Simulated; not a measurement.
# SnO (P4/nmm): a series of runs, part 2 of 2

The steps go on from the part before.

## (5) Relaxation of cell and atoms, PBE

The input, input.yaml:

```yaml
crystal:
  lattice:
    - [3.81369522, 0.0, 0.0]
    - [0.0, 3.81369522, 0.0]
    - [0.0, 0.0, 4.8869133]
  atoms:
    - { symbol: Sn, position: [0.5, 0.0, 0.76462614] }
    - { symbol: Sn, position: [0.0, 0.5, 0.23537386] }
    - { symbol: O, position: [0.0, 0.0, 0.0] }
    - { symbol: O, position: [0.5, 0.5, 0.0] }
hamiltonian:
  xc: pbe
  pseudopotentials: { kind: nc, accuracy: standard }
kpoints:
  mp_grid: { grid: [7, 7, 6] }
scf:
  occupations: { method: fermi_dirac, width: 0.05 }
output:
  forces: true
  stress: true
  eigenvalues: true
  write_density: true
  write_potential: true
  elf: true
  volumetric_format: npy
relax:
  f_tol: 0.01
  max_steps: 40
  cell: { stress_tol: 0.05 }
```

Potentials or basis: PseudoDojo standard (PBE files).

Launch:

```console
$ dft run input.yaml --threads 2 --pin off --max-ram 5632MiB --backend cpu --events-out ev --progress --plain --runs-dir out
```

Output:

```text
Warning: RAYON_NUM_THREADS=2 ignored (pool sized by the plan → 2); use --threads N
Engine: dft, x86_64-unknown-linux-gnu
Pseudopotentials: kind: nc
Pseudopotential: Sn, nc, valence charge 14, recommended cutoff 979.609905 eV (normal), Sn.nc.paw (PseudoDojo's, or run here from an input of PseudoDojo's; its table is named by hamiltonian.pseudopotentials.accuracy)
Pseudopotential: O, nc, valence charge 6, recommended cutoff 1142.878222 eV (normal), O.nc.paw (PseudoDojo's, or run here from an input of PseudoDojo's; its table is named by hamiltonian.pseudopotentials.accuracy)
Functional definition: PBE
  parameter kappa = 0.804
  parameter beta = 0.06672455060314922
  exchange = pbe_x(kappa = kappa, mu = beta*pi^2/3)
  correlation = pbe_c(beta = beta)
Crystal: 4 atoms, lattice volume = 71.077 Å³
Basis set: ecut = 1142.878222 eV, 6199 PW (Γ), exchange–correlation on 90×90×108 points (8 copies of the dense FFT grid, shifted against one another)
Bands: 24, of which v1, the nominal top of the filled ones, is band 20 counted from 1 (19 counted from 0)
Symmetry: 16 space group operations
Space group: P4/nmm (ITA 129), of the structure as read, at distance tolerance 4.1e-5 Å
k-points: 40 of 294
Non-local potential: Sn, projectors of the file, l = 0: 2, l = 1: 2, l = 2: 2, l = 3: 2
Non-local potential: O, projectors of the file, l = 0: 2, l = 1: 2, l = 2: 1
Initial density: superposition of atomic densities (chi_scale 0.1, normalization cell, long waves kept (reshape's long-wave potential 0.18 eV rms))
Initial wavefunctions: pseudopotential atomic-orbital guess
Functional: x = pbe(κ = 0.804, μ = 0.2195149727645171), c = pbe(β = 0.06672455060314922)
SCF iter   1: F=—  HF=-5191.984217 eV  |F-HF|=—  |Δ(HF+E_count)|=         —  Δρ=5.39e-2  dr2=2.63e0  ethr=3.10e-3  ⟨swp⟩=5.9  Hψ=4007  notcnv=0
preconditioner: auto → Resta (q_TF=auto, 2.479 Å⁻¹)  ε∞=3.3  [insulator: Δε(μ)=0.164 eV  Ē_g=18.422 eV  σ=0.050 eV  W_gap=0.64  n_scr=18 (ndim 8)  ℏωp=27.9 eV  f_vac=0.000  D(μ)=0.09/eV (n_scr^D=0)  ε∞_Penn≈3.3]
SCF iter   2: F=—  HF=-5191.303362 eV  |F-HF|=—  |Δ(HF+E_count)|=   6.81e-1  Δρ=2.34e-2  dr2=3.94e-1  ethr=3.10e-3  ⟨swp⟩=2.7  Hψ=2297  notcnv=0
SCF iter   3: F=—  HF=-5191.225092 eV  |F-HF|=—  |Δ(HF+E_count)|=   7.83e-2  Δρ=1.18e-2  dr2=9.26e-2  ethr=9.86e-4  ⟨swp⟩=3.0  Hψ=1935  notcnv=0
SCF iter   4: F=—  HF=-5191.217300 eV  |F-HF|=—  |Δ(HF+E_count)|=   7.79e-3  Δρ=4.04e-3  dr2=1.27e-2  ethr=2.31e-4  ⟨swp⟩=2.1  Hψ=1384  notcnv=0
SCF iter   5: F=—  HF=-5191.218393 eV  |F-HF|=—  |Δ(HF+E_count)|=   1.09e-3  Δρ=1.16e-3  dr2=7.45e-4  ethr=3.17e-5  ⟨swp⟩=2.0  Hψ=1619  notcnv=0
SCF iter   6: F=—  HF=-5191.219204 eV  |F-HF|=—  |Δ(HF+E_count)|=   8.12e-4  Δρ=2.75e-4  dr2=4.63e-5  ethr=1.86e-6  ⟨swp⟩=2.0  Hψ=1278  notcnv=0
SCF iter   7: F=—  HF=-5191.219243 eV  |F-HF|=—  |Δ(HF+E_count)|=   3.84e-5  Δρ=4.75e-5  dr2=1.23e-6  ethr=1.16e-7  ⟨swp⟩=2.0  Hψ=1490  notcnv=0
SCF iter   8: F=-5191.219246 eV  HF=-5191.219246 eV  |F-HF|=6.07e-8  |Δ(HF+E_count)|=   2.89e-6  Δρ=7.16e-6  dr2=3.83e-8  ethr=2.50e-10  ⟨swp⟩=7.7  Hψ=7493  notcnv=0
SCF 1 converged in 8 iterations: F = -5191.219246 eV  dr2 = 3.83e-8
relax step   1: F+E_penalty+E_count = -5191.21924580 eV  Δ(F+E_penalty+E_count) = +0.000e0 eV  max|allowed force component| = 3.632e-1 eV/Å  Δτ_max = 0.0000 Å  P = +3.553 GPa  Ω = 71.077 Å³  (8 SCF iters, dr2 threshold 1.00e-7 eV, accepted)
Crystal: 4 atoms, lattice volume = 75.265 Å³
Basis set: ecut = 1142.878222 eV, 6623 PW (Γ), exchange–correlation on 90×90×108 points (8 copies of the dense FFT grid, shifted against one another)
Initial density: handed on by an earlier stage of this run
[... 69 lines left out ...]
iter 1 solved again at ethr=2.24e-7 eV; its pass at ethr=3.10e-3 eV (dr2=8.98e-5 eV) is discarded
SCF iter   1: F=—  HF=-5191.253421 eV  |F-HF|=—  |Δ(HF+E_count)|=         —  Δρ=6.17e-6  dr2=3.02e-9  ethr=2.24e-7  ⟨swp⟩=3.0  Hψ=6850  notcnv=0
eigensolver tolerance schedule: the retry pair's looser diagonalisation over-reported the residual by 29705.47 of it (diagonalisation noise at an unbounded share of the residual, at the tolerance the schedule requests for it); recorded, not acted on — ethr = c·dr2/N_el stays at c = 1.0e-1
preconditioner: auto → Resta (q_TF=auto, 2.453 Å⁻¹)  ε∞=3.3  [insulator: Δε(μ)=0.709 eV  Ē_g=17.865 eV  σ=0.050 eV  W_gap=1.00  n_scr=18 (ndim 8)  ℏωp=27.0 eV  f_vac=0.031  D(μ)=0.00/eV (n_scr^D=0)  ε∞_Penn≈3.3]
SCF iter   2: F=—  HF=-5191.253357 eV  |F-HF|=—  |Δ(HF+E_count)|=   6.47e-5  Δρ=4.06e-6  dr2=2.99e-9  ethr=7.56e-12  ⟨swp⟩=3.1  Hψ=2404  notcnv=0
SCF iter   3: F=—  HF=-5191.253357 eV  |F-HF|=—  |Δ(HF+E_count)|=   1.55e-9  Δρ=2.46e-6  dr2=4.05e-10  ethr=7.47e-12  ⟨swp⟩=2.2  Hψ=1229  notcnv=0
SCF iter   4: F=—  HF=-5191.253357 eV  |F-HF|=—  |Δ(HF+E_count)|=   2.40e-9  Δρ=6.93e-7  dr2=2.63e-10  ethr=1.01e-12  ⟨swp⟩=2.8  Hψ=1700  notcnv=0
SCF iter   5: F=—  HF=-5191.253357 eV  |F-HF|=—  |Δ(HF+E_count)|=  3.18e-11  Δρ=2.95e-7  dr2=4.46e-11  ethr=1.00e-12  ⟨swp⟩=1.1  Hψ=963  notcnv=0
SCF iter   6: F=-5191.253357 eV  HF=-5191.253357 eV  |F-HF|=4.55e-12  |Δ(HF+E_count)|=  1.82e-12  Δρ=4.90e-8  dr2=1.05e-12  ethr=1.00e-12  ⟨swp⟩=5.6  Hψ=4356  notcnv=0
SCF 8 converged in 6 iterations: F = -5191.253357 eV  dr2 = 1.05e-12
relax step   8: F+E_penalty+E_count = -5191.25335670 eV  Δ(F+E_penalty+E_count) = -4.048e-5 eV  max|allowed force component| = 1.271e-3 eV/Å  Δτ_max = 0.0000 Å  P = +0.011 GPa  Ω = 75.656 Å³  stress off target by 1.40e-2 GPa  SCF on the basis re-selected at this cell (its energy is not comparable with the rows above)  (6 SCF iters)
basis re-selected at this cell: Δ(F+E_penalty+E_count) = -4.048e-5 eV, ΔP = +0.001 GPa vs the last step (what re-selecting the basis moved, of the pressure what is left beyond the Pulay correction that the steps carried, after the strain that the cell walked since its last selection, with what the two solves' SCF thresholds leave and, on support functions, any second-order correction that the steps lacked; it is no measure of the basis error at this ecutwfc). This SCF's stress stands 1.40e-2 GPa from its target on what of the cell is left free (relax.cell.stress_tol is 5.00e-2 GPa) and its largest allowed force component is 1.27e-3 eV/Å (relax.f_tol is 1.00e-2 eV/Å): within both
SCF converged after 6 iterations
Free energy (F): -5191.253357 eV
Harris-Foulkes:  -5191.253357 eV  (|F-HF|=4.55e-12)
Internal energy: -5191.253338 eV  (E = F + TS)
E sigma→0 (E₀):  -5191.253347 eV
Entropy (-TS):   -0.000019 eV (-0.005 meV/atom)
Fermi energy:    9.323126 eV
--- Per-component energies (eV) ---
  E_band       = -213.216977
  E_kinetic    = 3165.921429
  E_local      = -2962.816421  (includes V_loc(G=0)·N_el)
  E_nonlocal   = -2281.628468
  E_hartree    = 1402.089559
  E_xc         = -1429.521715
  E_vxc        = -938.872623  (∫ρ·V_xc dr)
  E_ewald      = -3085.297722
  E_smearing   = -0.000019  (= −TS)
  E_closure    = -0.000000  (closes the sum)
  Σ components = -5191.253357   (vs F -5191.253357, Δ=0.00e0)
--- Forces (eV/Å), atoms counted from 1 ---
  atom   1  Sn     0.00000000     0.00000000    -0.00127057
  atom   2  Sn     0.00000000     0.00000000     0.00127057
  atom   3  O      0.00000000     0.00000000    -0.00000000
  atom   4  O      0.00000000     0.00000000    -0.00000000
  max |Σ_I F_I| component: 2.22e-16 eV/Å
--- Stress (GPa, compression-positive) ---
        0.009676       0.000000       0.000000
        0.000000       0.009676       0.000000
        0.000000       0.000000       0.013970
  P = ⅓ Tr σ = 0.0111 GPa (0.111 kbar)
--- Band table (eV; the first three rows and the last of 40) ---
  k-point 0: bands = ["-12.7537", "-12.4036", "-12.4036", "-12.3939", "-12.3662", "-12.3650", "-12.3261", "-12.3210", "-12.3027", "-12.3027", "-10.6677", "-8.2841", "1.6374", "2.7697", "3.1779", "3.1779", "5.8312", "6.1020", "6.1020", "8.9706", "10.9209", "13.1025", "13.8600", "13.8600"]
  k-point 1: bands = ["-12.7514", "-12.3995", "-12.3995", "-12.3962", "-12.3638", "-12.3631", "-12.3282", "-12.3229", "-12.3072", "-12.3072", "-10.6621", "-8.2842", "1.1378", "3.1975", "3.1975", "3.5150", "5.8185", "6.0987", "6.0987", "8.6783", "10.7518", "13.1454", "13.1454", "13.1882"]
  k-point 2: bands = ["-12.7467", "-12.4009", "-12.3897", "-12.3897", "-12.3587", "-12.3578", "-12.3337", "-12.3273", "-12.3178", "-12.3178", "-10.6509", "-8.2844", "0.6086", "3.2376", "3.2376", "4.7346", "5.7933", "6.0917", "6.0917", "7.8087", "10.6841", "12.4963", "12.4963", "12.9542"]
  k-point 39: bands = ["-12.6887", "-12.6756", "-12.3766", "-12.3726", "-12.3447", "-12.3447", "-12.3195", "-12.3194", "-12.3085", "-12.3079", "-9.1944", "-9.0718", "0.5003", "0.6367", "3.6761", "3.9735", "6.4996", "6.6789", "6.7110", "6.7705", "11.6011", "11.7481", "12.2934", "12.9685"]
--- Relaxed structure (6 steps of the walk, 6 accepted, 2 SCFs on fresh bases) ---
  F+E_penalty+E_count = -5191.25335670 eV   max|allowed force component| = 1.271e-3 eV/Å   (the final SCF, on the basis selected at the relaxed cell)
  cell:  # Å, volume = 75.6556 Å³
    - [3.8691391661847243, 1.1082156675119787e-35, 0.0]
    - [1.1082156675119787e-35, 3.8691391661847243, 0.0]
    - [0.0, 0.0, 5.053733890062684]
  atoms:
    - { symbol: Sn, position: [0.5, 4.43850850038324e-37, 0.7709131304667631] }
    - { symbol: Sn, position: [4.019316030902603e-36, 0.5, 0.2290868695332368] }
    - { symbol: O, position: [-2.490496436326153e-36, -8.383849389612793e-37, -3.44837036773055e-35] }
    - { symbol: O, position: [0.5, 0.5, -5.418867720719435e-35] }
```

v_z.tsv:

```text
# z_ang	v_es[eV]	v_tot[eV]
# format = dft-planar-average/11
# xc	pbe
# density_cutoff_ev	4571.512888
# datasets	Sn=:simpson_from_first_knot	O=:simpson_from_first_knot
# lattice	3.869139166	0.000000000	0.000000000
# lattice	0.000000000	3.869139166	0.000000000
# lattice	0.000000000	0.000000000	5.053733890
# sites	4
# site	50	1.934569583	0.000000000	3.895989814
# site	50	0.000000000	1.934569583	1.157744076
# site	8	-0.000000000	-0.000000000	-0.000000000
# site	8	1.934569583	1.934569583	-0.000000000
0.000000	4.608283e-1	-1.275413e1
0.084229	6.715054e-1	-1.245173e1
0.168458	1.260562e0	-1.161836e1
0.252687	2.116308e0	-1.045569e1
0.336916	3.051269e0	-9.187101e0
0.421144	3.941069e0	-7.938841e0
[... 52 lines left out ...]
4.885276	1.260562e0	-1.161836e1
4.969505	6.715054e-1	-1.245173e1
```

Wall time 23 s (2 threads of AMD EPYC 9R45 (Zen 5), shared host); peak memory 0.64 GiB.

What came out:

- Free energy: -5191.2534 eV
- Relaxed volume: 18.91 Å³/atom
- Relaxed cell: a = 3.869 Å, b = 3.869 Å, c = 5.054 Å, α = 90.00°, β = 90.00°, γ = 90.00°
- Space group after relaxing (to 0.05 Å): P4/nmm (No. 129)
- Energy gained by relaxing: 8.5 meV/atom
- Ionic steps: 8
- Pressure after relaxing: 0.0 GPa
- Band gap on the k mesh: 0.71 eV, indirect (least direct gap 1.95 eV)

Step by step:
```csv
step,energy change (eV),largest force (eV/Å),volume (Å³)
1,0.0000,0.3632,71.08
2,-0.0314,0.1218,75.27
3,-0.0320,0.1045,75.08
4,-0.0327,0.0029,75.33
5,-0.0327,0.0014,75.42
6,-0.0341,0.0013,75.42
7,-0.0341,0.0013,75.66
8,-0.0341,0.0013,75.66
```

Final structure:
```cif
data_structure
_symmetry_space_group_name_H-M 'P 1'
_symmetry_Int_Tables_number 1
_cell_length_a 3.8691
_cell_length_b 3.8691
_cell_length_c 5.0537
_cell_angle_alpha 90.000
_cell_angle_beta 90.000
_cell_angle_gamma 90.000
_cell_volume 75.66
loop_
_atom_site_label
_atom_site_type_symbol
_atom_site_fract_x
_atom_site_fract_y
_atom_site_fract_z
_atom_site_occupancy
Sn1 Sn 0.50000 0.00000 0.77091 1
Sn2 Sn 0.00000 0.50000 0.22909 1
O1 O 0.00000 0.00000 0.00000 1
O2 O 0.50000 0.50000 0.00000 1
```

Levels at points of the mesh, in eV from the valence-band top:
```
            k point  band 18  band 19  band 20  band 21  band 22  band 23
 (0.00, 0.00, 0.00)    -2.87    -2.87     0.00     1.95     4.13     4.89
(0.00, 0.00, -0.50)    -2.88    -2.88    -1.94     1.76     3.29     3.29
```

Caveat: odd divisions of the mesh miss points on the zone boundary, where band edges often lie, so the gap on the mesh can be too wide; the plane-wave basis is chosen anew once the cell has moved, so the energies of steps on either side of that aren't comparable; spin-orbit coupling is left out, which moves the levels of the heavy elements. Expect the measured gap to be larger: semilocal functionals such as PBE lack the derivative discontinuity.

## (6) Summary

```tsv
potentials or basis	cutoff (eV)	gap on the mesh (eV)	pressure (GPa)	relaxed volume (Å³/atom)
built-in PAW	420	0.71	0.0	18.95
built-in PAW earlier set	900	0.71	0.0	18.95
SPMS NC	1034	0.73	0.0	18.97
PseudoDojo standard (PBE files)	1143	0.71	0.0	18.91
```

Alike in all rows: task relaxation of cell and atoms; level PBE; no spin polarisation; cell relaxed; k mesh 7 × 7 × 6; smearing fermi-dirac 0.05 eV.

Caveats: odd divisions of the mesh miss points on the zone boundary, where band edges often lie, so the gap on the mesh can be too wide; the plane-wave basis is chosen anew once the cell has moved, so the energies of steps on either side of that aren't comparable; spin-orbit coupling is left out, which moves the levels of the heavy elements.

Total energies depend on the potentials used, so only differences within one code and one set of settings carry meaning.
